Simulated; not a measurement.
A plane-wave DFT run (scalar-relativistic PAW potentials unless the input names others): input and command.

```yaml
crystal:
  lattice:
    - [4.4973228285, 0.0, 0.0]
    - [-2.2486614142, 3.8947958185, 0.0]
    - [0.0, 0.0, 5.5976810632]
  atoms:
    - { symbol: Mo, position: [0.0, 0.0, 0.0117288289] }
    - { symbol: Ti, position: [0.6666666667, 0.3333333333, 0.33471392] }
    - { symbol: Mo, position: [0.3333333333, 0.6666666667, 0.1549378378] }
    - { symbol: Ti, position: [0.0, 1.0, 0.5218942106] }
    - { symbol: Ti, position: [0.6666666667, 0.3333333333, 0.8319527467] }
    - { symbol: Ti, position: [0.3333333333, 0.6666666667, 0.6447724561] }
basis:
  ecutwfc: 420
  ecutrho_ratio: 8
kpoints:
  mp_grid: { grid: [12, 12, 6] }
hamiltonian:
  xc: pbe
scf:
  occupations: { method: gaussian, width: 0.1 }
  algorithm: density_mixing
output:
  forces: true
  eigenvalues: true
  stress: true
```

```bash
dft run input.yaml --threads 2 --pin off --max-ram 5120MiB --backend cpu --events-out ev --progress --plain --runs-dir out
```

Abridged log:
```
Basis set: ecut = 420 eV, 1885 PW (Γ), exchange–correlation on 90×90×108 points (8 copies of the dense FFT grid, shifted against one another)
Bands: 46, of which v1, the nominal top of the filled ones, is band 38 counted from 1 (37 counted from 0)
Symmetry: 12 space group operations
k-points: 100 of 864
SCF iter   1: F=—  HF=-19910.919456 eV  |F-HF|=—  |Δ(HF+E_count)|=         —  Δρ=8.27e-3  dr2=1.41e-1  ethr=1.77e-3  ⟨swp⟩=5.2  Hψ=15771  notcnv=0
SCF iter   2: F=—  HF=-19910.917035 eV  |F-HF|=—  |Δ(HF+E_count)|=   2.42e-3  Δρ=3.95e-3  dr2=2.88e-2  ethr=1.86e-4  ⟨swp⟩=1.0  Hψ=5402  notcnv=0
SCF iter   3: F=—  HF=-19910.915096 eV  |F-HF|=—  |Δ(HF+E_count)|=   1.94e-3  Δρ=7.71e-4  dr2=5.86e-4  ethr=3.78e-5  ⟨swp⟩=1.9  Hψ=4736  notcnv=0
SCF iter   4: F=—  HF=-19910.915090 eV  |F-HF|=—  |Δ(HF+E_count)|=   5.55e-6  Δρ=1.90e-4  dr2=3.58e-5  ethr=7.72e-7  ⟨swp⟩=2.0  Hψ=5844  notcnv=0  defer=1
SCF iter   5: F=—  HF=-19910.915082 eV  |F-HF|=—  |Δ(HF+E_count)|=   7.93e-6  Δρ=4.34e-5  dr2=1.66e-6  ethr=4.71e-8  ⟨swp⟩=2.4  Hψ=5912  notcnv=0  defer=1
SCF iter   6: F=-19910.915082 eV  HF=-19910.915082 eV  |F-HF|=4.70e-8  |Δ(HF+E_count)|=   6.38e-8  Δρ=8.80e-6  dr2=7.98e-8  ethr=1.32e-10  ⟨swp⟩=9.7  Hψ=18871  notcnv=0
SCF 1 converged in 6 iterations: F = -19910.915082 eV  dr2 = 7.98e-8
SCF converged after 6 iterations
Free energy (F): -19910.915082 eV
Harris-Foulkes:  -19910.915082 eV  (|F-HF|=4.70e-8)
Internal energy: -19910.870539 eV  (E = F + TS)
E sigma→0 (E₀):  -19910.892811 eV
Entropy (-TS):   -0.044543 eV (-7.424 meV/atom)
Fermi energy:    15.857819 eV
--- Forces (eV/Å), atoms counted from 1 ---
  atom   1  Mo     0.00000000     0.00000000    -0.00042115
  atom   2  Ti     0.00000000     0.00000000    -0.00062388
  atom   3  Mo     0.00000000     0.00000000     0.00042115
  atom   4  Ti     0.00000000     0.00000000    -0.00251290
  atom   5  Ti     0.00000000     0.00000000     0.00062388
  atom   6  Ti     0.00000000     0.00000000     0.00251290
--- Stress (GPa, compression-positive) ---
        0.011709       0.000000       0.000000
        0.000000       0.011709       0.000000
        0.000000       0.000000       0.014265
  P = ⅓ Tr σ = 0.0126 GPa (0.126 kbar)
```

Apart from outputs, empty bands and the relaxation, which only the reference makes, the input differs from a reference run on usual settings in scf.algorithm: not typed → "density_mixing"; basis.ecutrho_ratio: not typed → 8. The reference, at the same geometry, ended its own course with pressure 0.01 GPa, largest force 0.003 eV/Å, no gap on the mesh. This run converged in 6 SCF iterations with an energy at zero smearing within 0.01 meV/atom of the reference's, pressure 0.01 GPa, largest force 0.003 eV/Å, no gap on the mesh.

It took 5.9 s on 2 threads of Intel(R) Xeon(R) 6975P-C (Granite Rapids) (shared host), peak memory 0.72 GiB.